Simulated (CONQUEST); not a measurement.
Write the native input for CONQUEST 1.3 that does the following.

```yaml
Task: single point
Functional: PBEsol
Potentials_or_basis: PseudoDojo NC PBEsol, DZP, grid cutoff 150 Ha
k_mesh: 8 × 8 × 8
Occupations: fermi-dirac, width 0.05 eV
Spin: collinear spin, ferromagnetic start
Starting_moments: "[0.0, 4.0] μB"
Solver: diagonalisation
SCF_tolerance: 1e-06
```

Crystal: MnAu.

```
Au Mn
1.0
     3.18872    0.00000    0.00000
     0.00000    3.18872    0.00000
     0.00000    0.00000    3.30986
Au Mn
1 1
Direct
  0.99356 0.98159 0.98998
  0.50159 0.49892 0.49657
```

The cell comes from a database or a generator and needn't be the stable form of this composition.

The cell isn't the ideal one: atoms moved at random, drawn with an rms of 0.05 Å.

One way to write it, as run:

Conquest_input

```
IO.Title MnAu
IO.Coordinates coords.dat
IO.FractionalAtomicCoords T
IO.Iprint 2
IO.Iprint_init 1
General.NumberOfSpecies 2
General.PseudopotentialType hamann
AtomMove.TypeOfRun static
AtomMove.FullStress T
Grid.GridCutoff 150
DM.SolutionMethod diagon
Diag.MPMesh T
Diag.GammaCentred T
Diag.MPMeshX 8
Diag.MPMeshY 8
Diag.MPMeshZ 8
Diag.kT 0.00183747
minE.SCTolerance 1e-6
SC.MaxIters 100
IO.AtomChargeOutput T
Spin.SpinPolarised T
Spin.FixSpin F
SC.LinearMixingFactor 0.3
SC.MaxPulay 8
%block ChemicalSpeciesLabel
1 196.970 Au
2 54.940 Mn
%endblock
%block Au
Atom.SpinNeUp 9.5000
Atom.SpinNeDn 9.5000
%endblock
%block Mn
Atom.SpinNeUp 9.5000
Atom.SpinNeDn 5.5000
%endblock
```

coords.dat

```
    6.0258169367     0.0000000000     0.0000000000
    0.0000000000     6.0258169367     0.0000000000
    0.0000000000     0.0000000000     6.2547345800
2
  0.9935640000   0.9815920000   0.9899760000 1 T T T
  0.5015910000   0.4989240000   0.4965680000 2 T T T
```

Potentials or basis: PseudoDojo NC PBEsol, DZP, grid cutoff 150 Ha.

The run is started by

```bash
$ OMP_NUM_THREADS=1 Conquest
```

It gave:

```yaml
Pressure: -6.1 GPa
Largest_force: 0.252 eV/Å
Band_gap_on_the_k_mesh: none (metal or under the smearing width)
Net_moment: 4.16 μB per cell
Site_moments: Au -0.12; Mn +4.28 μB
Mulliken_charges: Au -0.14; Mn +0.14 e
```

Caveat: Mulliken charges move with the basis; moments can come out somewhat high in this basis; the basis of atomic orbitals isn't converged, which shifts pressures, moduli and gaps.

Wall time 6.4 min on 1 thread of Intel(R) Xeon(R) Platinum 8259CL CPU @ 2.50GHz (Skylake/Cascade Lake), with other jobs on the host, peak memory 0.67 GiB.
